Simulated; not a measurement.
Crystal: Te2Pd (Merenskyite).

```xyz
3
Lattice="4.0365 0.0000 0.0000 -2.0183 3.4957 0.0000 0.0000 0.0000 5.1262" Properties=species:S:1:pos:R:3 pbc="T T T"
Te    2.0183    1.1652    3.8446
Te    0.0000    2.3305    1.2815
Pd    0.0000    0.0000    0.0000
```

Base run:

* Program: an electronic-structure code
* Functional: PBEsol
* Potentials or basis: all-electron LAPW, non-relativistic
* Cutoff: 265 eV (chosen from the basis error)
* Basis error allowed: 0.002 eV/atom
* k mesh: 8 × 8 × 5
* Occupations: fermi-dirac, width 0.05 eV
* Spin: no spin polarisation

Its results: pressure 5.2 GPa; largest force 1.095 eV/Å.

The run is repeated on the same cell with these changes: potentials or basis from all-electron LAPW, non-relativistic to all-electron LAPW, inner shells corrected to Dirac's equation. What comes out?

Pressure 2.5 GPa; largest force 0.711 eV/Å.

Caveats: the cell's inner coordinates are idealised or old, which leaves forces on the atoms; relativity is left out, which matters for the heavier elements (some runs).

Run times: two timed runs behind this (PBEsol band structure; inputs of 3 atoms) needed 50 s of wall time each, on 2 threads of Intel Xeon at 2.5 GHz (Skylake/Cascade Lake). The hosts were shared with other jobs. The program was a development build.
